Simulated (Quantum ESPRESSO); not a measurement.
# NbAl3 (I4/mmm) in Quantum ESPRESSO: settings compared

One crystal, NbAl3, is run at these levels: PBEsol, LDA; tasks: band structure, single point, equation of state.

Program: Quantum ESPRESSO 7.5. These are calculated values, not measurements. Logs are shortened: lines on timing, memory, paths and dates and some standing lists are left out, and cuts for length are marked.

## 1. The structure

Symmetry: I4/mmm, No. 139, tetragonal system. Conventional cell: a = 3.834 Å, b = 3.834 Å, c = 8.585 Å, α = 90.00°, β = 90.00°, γ = 90.00°. Around Nb (site symmetry 4/mmm) lie 12 Al at 2.71 to 2.88 Å. Al (site symmetry -4m2) has 8 Al at 2.71 to 2.88 Å and 4 Nb at 2.88 Å as nearest neighbours. Al (site symmetry 4/mmm) is surrounded by 4 Nb at 2.71 Å and 8 Al at 2.88 Å.

The cell comes from a database or a generator and needn't be the stable form of this composition.

## 2. Band structure, PBEsol

File pw.in:

```
&CONTROL
  calculation = 'scf'
  prefix = 'pwscf'
  outdir = './tmp'
  pseudo_dir = './pseudo'
  tprnfor = .true.
  tstress = .true.
  disk_io = 'low'
/
&SYSTEM
  ibrav = 0
  celldm(1) = 8
  nat = 4
  ntyp = 2
  ecutwfc = 45
  ecutrho = 360
  nbnd = 18
  occupations = 'smearing'
  smearing = 'fd'
  degauss = 0.00367493
/
&ELECTRONS
  conv_thr = 8d-10
  electron_maxstep = 120
  mixing_beta = 0.5
/
ATOMIC_SPECIES
Nb    92.9064 nb_pbesol_v1.uspp.F.UPF
Al    26.9815 al_pbesol_v1.uspp.F.UPF
CELL_PARAMETERS alat
 -0.4528215886860   0.4528215886860   1.0139444465058
  0.4528215886860  -0.4528215886860   1.0139444465058
  0.4528215886860   0.4528215886860  -1.0139444465058
ATOMIC_POSITIONS crystal
Nb     0.0000000000    0.0000000000    0.0000000000
Al     0.2500000000    0.7500000000    0.5000000000
Al     0.7500000000    0.2500000000    0.5000000000
Al     0.5000000000    0.5000000000    0.0000000000
K_POINTS automatic
10 10 10 0 0 0
```

File bands.in:

```
&CONTROL
  calculation = 'bands'
  prefix = 'pwscf'
  outdir = './tmp'
  pseudo_dir = './pseudo'
  disk_io = 'low'
  verbosity = 'high'
/
&SYSTEM
  ibrav = 0
  celldm(1) = 8
  nat = 4
  ntyp = 2
  ecutwfc = 45
  ecutrho = 360
  nbnd = 18
  occupations = 'smearing'
  smearing = 'fd'
  degauss = 0.00367493
/
&ELECTRONS
  conv_thr = 1d-08
  electron_maxstep = 120
  mixing_beta = 0.5
  diago_full_acc = .true.
  startingwfc = 'random'
/
ATOMIC_SPECIES
Nb    92.9064 nb_pbesol_v1.uspp.F.UPF
Al    26.9815 al_pbesol_v1.uspp.F.UPF
CELL_PARAMETERS alat
 -0.4528215886860   0.4528215886860   1.0139444465058
  0.4528215886860  -0.4528215886860   1.0139444465058
  0.4528215886860   0.4528215886860  -1.0139444465058
ATOMIC_POSITIONS crystal
Nb     0.0000000000    0.0000000000    0.0000000000
Al     0.2500000000    0.7500000000    0.5000000000
Al     0.7500000000    0.2500000000    0.5000000000
Al     0.5000000000    0.5000000000    0.0000000000
K_POINTS crystal
60
 0.0000000000  0.0000000000  0.0000000000 1
 0.0000000000  0.0000000000  0.0625000000 1
 0.0000000000  0.0000000000  0.1250000000 1
 0.0000000000  0.0000000000  0.1875000000 1
 0.0000000000  0.0000000000  0.2500000000 1
 0.0000000000  0.0000000000  0.3125000000 1
 0.0000000000  0.0000000000  0.3750000000 1
 0.0000000000  0.0000000000  0.4375000000 1
 0.0000000000  0.0000000000  0.5000000000 1
-0.0997231368  0.0997231368  0.5000000000 1
-0.1397508231  0.1397508231  0.4599723137 1
-0.1797785094  0.1797785094  0.4199446274 1
-0.2198061957  0.2198061957  0.3799169410 1
-0.2598338821  0.2598338821  0.3398892547 1
-0.2998615684  0.2998615684  0.2998615684 1
-0.2623788723  0.2623788723  0.2623788723 1
-0.2248961763  0.2248961763  0.2248961763 1
-0.1874134802  0.1874134802  0.1874134802 1
-0.1499307842  0.1499307842  0.1499307842 1
-0.1124480881  0.1124480881  0.1124480881 1
-0.0749653921  0.0749653921  0.0749653921 1
-0.0374826960  0.0374826960  0.0374826960 1
 0.0000000000  0.0000000000  0.0000000000 1
 0.1000000000  0.1000000000 -0.1000000000 1
 0.2000000000  0.2000000000 -0.2000000000 1
 0.3000000000  0.3000000000 -0.3000000000 1
 0.4000000000  0.4000000000 -0.4000000000 1
 0.5000000000  0.5000000000 -0.5000000000 1
 0.4599723137  0.5400276863 -0.4599723137 1
 0.4199446274  0.5800553726 -0.4199446274 1
 0.3799169410  0.6200830590 -0.3799169410 1
 0.3398892547  0.6601107453 -0.3398892547 1
 0.2998615684  0.7001384316 -0.2998615684 1
 0.1999077123  0.6334256211 -0.1999077123 1
 0.0999538561  0.5667128105 -0.0999538561 1
 0.0000000000  0.5000000000  0.0000000000 1
 0.0357142857  0.4642857143  0.0357142857 1
 0.0714285714  0.4285714286  0.0714285714 1
 0.1071428571  0.3928571429  0.1071428571 1
 0.1428571429  0.3571428571  0.1428571429 1
 0.1785714286  0.3214285714  0.1785714286 1
 0.2142857143  0.2857142857  0.2142857143 1
 0.2500000000  0.2500000000  0.2500000000 1
 0.3125000000  0.3125000000  0.1625692158 1
 0.3750000000  0.3750000000  0.0751384316 1
 0.4375000000  0.4375000000 -0.0122923526 1
 0.5000000000  0.5000000000 -0.0997231368 1
 0.5000000000  0.5000000000 -0.1441983438 1
 0.5000000000  0.5000000000 -0.1886735508 1
 0.5000000000  0.5000000000 -0.2331487578 1
 0.5000000000  0.5000000000 -0.2776239649 1
 0.5000000000  0.5000000000 -0.3220991719 1
 0.5000000000  0.5000000000 -0.3665743789 1
 0.5000000000  0.5000000000 -0.4110495859 1
 0.5000000000  0.5000000000 -0.4555247930 1
 0.5000000000  0.5000000000 -0.5000000000 1
 0.0000000000  0.0000000000  0.5000000000 1
 0.0833333333  0.0833333333  0.4166666667 1
 0.1666666667  0.1666666667  0.3333333333 1
 0.2500000000  0.2500000000  0.2500000000 1
```

Potentials or basis: GBRV 1.5 PBEsol.

Launch:

```sh
$ OMP_NUM_THREADS=1 mpirun -n 2 pw.x -nk 2 -in pw.in > pw.out
$ OMP_NUM_THREADS=1 mpirun -n 2 pw.x -nk 2 -in bands.in > bands.out
```

pw.out:

```text
This program is part of the open-source Quantum ESPRESSO suite
     for quantum simulation of materials; please cite
         "P. Giannozzi et al., J. Phys.:Condens. Matter 21 395502 (2009);
         "P. Giannozzi et al., J. Phys.:Condens. Matter 29 465901 (2017);
         "P. Giannozzi et al., J. Chem. Phys. 152 154105 (2020);
     in publications or presentations arising from this work. More details at

     Message from routine setup:
     using ibrav=0 with symmetry is DISCOURAGED, use correct ibrav instead

     K-points division:     npool     =       2
     Subspace diagonalization in iterative solution of the eigenvalue problem:
     a serial algorithm will be used

     G-vector sticks info
     --------------------
     sticks:   dense  smooth     PW     G-vecs:    dense   smooth      PW
     Sum        2363    1195    417                49037    17407    3621

     Using Slab Decomposition

     bravais-lattice index     =            0
     lattice parameter (alat)  =       8.0000  a.u.
     unit-cell volume          =     425.7928 (a.u.)^3
     number of atoms/cell      =            4
     number of atomic types    =            2
     number of electrons       =        22.00
     number of Kohn-Sham states=           18
     kinetic-energy cutoff     =      45.0000  Ry
     charge density cutoff     =     360.0000  Ry
     scf convergence threshold =      8.0E-10
     mixing beta               =       0.5000
     number of iterations used =            8  plain     mixing
     Exchange-correlation= SLA  PW   PSX  PSC
                           (   1   4  10   8   0   0   0)

     celldm(1)=   8.000000  celldm(2)=   0.000000  celldm(3)=   0.000000
     celldm(4)=   0.000000  celldm(5)=   0.000000  celldm(6)=   0.000000

     crystal axes: (cart. coord. in units of alat)
               a(1) = (  -0.452822   0.452822   1.013944 )
               a(2) = (   0.452822  -0.452822   1.013944 )
               a(3) = (   0.452822   0.452822  -1.013944 )

     reciprocal axes: (cart. coord. in units 2 pi/alat)
               b(1) = (  0.000000  1.104188  0.493124 )
               b(2) = (  1.104188  0.000000  0.493124 )
               b(3) = (  1.104188  1.104188  0.000000 )

     PseudoPot. # 1 for Nb read from file:
     nb_pbesol_v1.uspp.F.UPF
     Pseudo is Ultrasoft + core correction, Zval = 13.0
     Generated by new atomic code, or converted to UPF format
     Using radial grid of  887 points,  6 beta functions with:
                l(1) =   0
                l(2) =   0
                l(3) =   1
                l(4) =   1
                l(5) =   2
                l(6) =   2
     Q(r) pseudized with  6 coefficients,  rinner =    1.000   1.000   1.000
                                                       1.000   1.000

     PseudoPot. # 2 for Al read from file:
     al_pbesol_v1.uspp.F.UPF
     Pseudo is Ultrasoft + core correction, Zval =  3.0
     Generated by new atomic code, or converted to UPF format
     Using radial grid of  893 points,  3 beta functions with:
                l(1) =   0
                l(2) =   1
                l(3) =   2
     Q(r) pseudized with  8 coefficients,  rinner =    0.900   0.900   0.900
                                                       0.900   0.900

     atomic species   valence    mass     pseudopotential
     Nb               13.00    92.90640     Nb( 1.00)
     Al                3.00    26.98150     Al( 1.00)

     16 Sym. Ops., with inversion, found

   Cartesian axes

     site n.     atom                  positions (alat units)
         1        Nb     tau(   1) = (   0.0000000   0.0000000   0.0000000  )
         2        Al     tau(   2) = (   0.4528216   0.0000000   0.5069722  )
         3        Al     tau(   3) = (   0.0000000   0.4528216   0.5069722  )
         4        Al     tau(   4) = (   0.0000000   0.0000000   1.0139444  )

     number of k points=   102  Fermi-Dirac smearing, width (Ry)=  0.0037

     Number of k-points >= 100: set verbosity='high' to print them.

     Dense  grid:    49037 G-vectors     FFT dimensions: (  60,  60,  60)

     Smooth grid:    17407 G-vectors     FFT dimensions: (  45,  45,  45)

     Initial potential from superposition of free atoms

     starting charge      21.9905, renormalised to      22.0000
     Starting wfcs are   25 randomized atomic wfcs

     Self-consistent Calculation

     iteration #  1     ecut=    45.00 Ry     beta= 0.50
     Davidson diagonalization with overlap
     ethr =  1.00E-02,  avg # of iterations =  3.8

     Threshold (ethr) on eigenvalues was too large:
     Diagonalizing with lowered threshold

     Davidson diagonalization with overlap
     ethr =  9.38E-04,  avg # of iterations =  1.1

     total energy              =    -137.97442049 Ry
     estimated scf accuracy    <       0.21560034 Ry

     iteration #  2     ecut=    45.00 Ry     beta= 0.50
     Davidson diagonalization with overlap
     ethr =  9.80E-04,  avg # of iterations =  2.7

     total energy              =    -138.00550560 Ry
     estimated scf accuracy    <       0.22674514 Ry

     iteration #  3     ecut=    45.00 Ry     beta= 0.50
     Davidson diagonalization with overlap
     ethr =  9.80E-04,  avg # of iterations =  1.6

     total energy              =    -138.04440241 Ry
     estimated scf accuracy    <       0.00645640 Ry

     iteration #  4     ecut=    45.00 Ry     beta= 0.50
     Davidson diagonalization with overlap
     ethr =  2.93E-05,  avg # of iterations =  4.2

     total energy              =    -138.04503661 Ry
     estimated scf accuracy    <       0.00032975 Ry

     iteration #  5     ecut=    45.00 Ry     beta= 0.50
     Davidson diagonalization with overlap
     ethr =  1.50E-06,  avg # of iterations =  4.5

     total energy              =    -138.04508114 Ry
     estimated scf accuracy    <       0.00000846 Ry

     iteration #  6     ecut=    45.00 Ry     beta= 0.50
     Davidson diagonalization with overlap
     ethr =  3.85E-08,  avg # of iterations =  2.2

     total energy              =    -138.04508265 Ry
     estimated scf accuracy    <       0.00000050 Ry

     iteration #  7     ecut=    45.00 Ry     beta= 0.50
     Davidson diagonalization with overlap
     ethr =  2.27E-09,  avg # of iterations =  2.8

     total energy              =    -138.04508281 Ry
     estimated scf accuracy    <       0.00000017 Ry

     iteration #  8     ecut=    45.00 Ry     beta= 0.50
     Davidson diagonalization with overlap
     ethr =  7.82E-10,  avg # of iterations =  1.7

     End of self-consistent calculation

     Number of k-points >= 100: set verbosity='high' to print the bands.

     the Fermi energy is    11.3226 ev

!    total energy              =    -138.04508284 Ry
     estimated scf accuracy    <          1.9E-10 Ry
     smearing contrib. (-TS)   =      -0.00032902 Ry
     internal energy E=F+TS    =    -138.04475383 Ry

     The total energy is F=E-TS. E is the sum of the following terms:
     one-electron contribution =     -39.71645674 Ry
     hartree contribution      =      29.16104947 Ry
     xc contribution           =     -31.26018701 Ry
     ewald contribution        =     -96.22915955 Ry

     convergence has been achieved in   8 iterations

     Forces acting on atoms (cartesian axes, Ry/au):

     atom    1 type  1   force =     0.00000000    0.00000000    0.00000000
     atom    2 type  2   force =    -0.00000000   -0.00000000   -0.00000000
     atom    3 type  2   force =     0.00000000    0.00000000    0.00000000
     atom    4 type  2   force =     0.00000000    0.00000000    0.00000000

     Total force =     0.000000     Total SCF correction =     0.000000

     Computing stress (Cartesian axis) and pressure

          total   stress  (Ry/bohr**3)                   (kbar)     P=      -12.71
  -0.00009415  -0.00000000   0.00000000          -13.85       -0.00        0.00
   0.00000000  -0.00009415   0.00000000            0.00      -13.85        0.00
  -0.00000000   0.00000000  -0.00007081           -0.00        0.00      -10.42

=------------------------------------------------------------------------------=
   JOB DONE.
=------------------------------------------------------------------------------=
```

Wall time 73 s (2 MPI ranks of Intel Xeon Platinum 8375C at 2.90GHz (Ice Lake), shared host); peak memory 0.4 GiB.

Results:

```
Free energy            : -1878.1990 eV
Pressure               : -1.3 GPa
Band gap on the k mesh : none (metal or under the smearing width)
```

Levels at the corners of the path, in eV from the Fermi level:
```
point  band 8  band 9  band 10  band 11  band 12  band 13  band 14  band 15
    Γ   -2.70   -2.10    -2.10     0.07     1.62     1.62     1.84     2.27
    X   -4.02   -2.86    -2.69    -2.06     1.58     1.72     2.67     2.90
    Y   -3.78   -2.77    -2.12    -1.92     1.27     1.77     2.11     3.54
    S   -2.07   -1.69    -1.30    -0.24     1.16     2.00     2.65     2.93
    Γ   -2.70   -2.10    -2.10     0.07     1.62     1.62     1.84     2.27
    Z   -1.12   -1.12    -1.01    -0.09    -0.09     0.23     3.07     5.28
   S1   -2.07   -1.69    -1.30    -0.24     1.16     2.00     2.65     2.93
    N   -3.05   -2.14    -1.26    -0.34     1.52     1.83     2.79     2.86
    P   -4.70   -2.40    -2.40    -1.52     0.56     1.59     1.72     3.35
   Y1   -3.78   -2.77    -2.12    -1.92     1.27     1.77     2.11     3.54
    Z   -1.12   -1.12    -1.01    -0.09    -0.09     0.23     3.07     5.28
    X   -4.02   -2.86    -2.69    -2.06     1.58     1.72     2.67     2.90
    P   -4.70   -2.40    -2.40    -1.52     0.56     1.59     1.72     3.35
```

## 3. Single point, LDA, 14.83 Å³/atom

pw.in, as its differences from that of step 2:

```diff
@@ -7,3 +7,3 @@
   tstress = .true.
-  disk_io = 'low'
+  disk_io = 'nowf'
 /
@@ -11,3 +11,2 @@
   ibrav = 0
-  celldm(1) = 8
   nat = 4
@@ -27,8 +26,8 @@
 ATOMIC_SPECIES
-Nb    92.9064 nb_pbesol_v1.uspp.F.UPF
-Al    26.9815 al_pbesol_v1.uspp.F.UPF
-CELL_PARAMETERS alat
- -0.4528215886860   0.4528215886860   1.0139444465058
-  0.4528215886860  -0.4528215886860   1.0139444465058
-  0.4528215886860   0.4528215886860  -1.0139444465058
+Nb    92.9064 nb_lda_v1.uspp.F.UPF
+Al    26.9815 al_lda_v1.uspp.F.UPF
+CELL_PARAMETERS angstrom
+  -1.8778498417    1.8778498417    4.2048247388
+   1.8778498417   -1.8778498417    4.2048247388
+   1.8778498417    1.8778498417   -4.2048247388
 ATOMIC_POSITIONS crystal
```

Potentials or basis: GBRV 1.5 LDA.

Launch:

```sh
$ OMP_NUM_THREADS=1 mpirun -n 2 pw.x -nk 2 -in pw.in > pw.out
```

Wall time 54 s (2 MPI ranks of Intel Xeon Platinum 8375C at 2.90GHz (Ice Lake), shared host); peak memory 0.36 GiB.

It converged, with:

- Free energy: -1879.6462 eV
- Pressure: 4.4 GPa
- Band gap on the k mesh: none (metal or under the smearing width)

## 4. Single point, LDA, 15.14 Å³/atom

pw.in, as its differences from that of step 3:

```diff
@@ -29,5 +29,5 @@
 CELL_PARAMETERS angstrom
-  -1.8778498417    1.8778498417    4.2048247388
-   1.8778498417   -1.8778498417    4.2048247388
-   1.8778498417    1.8778498417   -4.2048247388
+  -1.8910745721    1.8910745721    4.2344371563
+   1.8910745721   -1.8910745721    4.2344371563
+   1.8910745721    1.8910745721   -4.2344371563
 ATOMIC_POSITIONS crystal
```

Launch:

```sh
$ OMP_NUM_THREADS=1 mpirun -n 2 pw.x -nk 2 -in pw.in > pw.out
```

Wall time 77 s (2 MPI ranks of Intel Xeon Platinum 8375C at 2.90GHz (Ice Lake), shared host); peak memory 0.36 GiB.

Results (log left out):

* Free energy: -1879.6693 eV
* Pressure: 1.3 GPa
* Band gap on the k mesh: none (metal or under the smearing width)

(Part 1 of 2 ends here.)
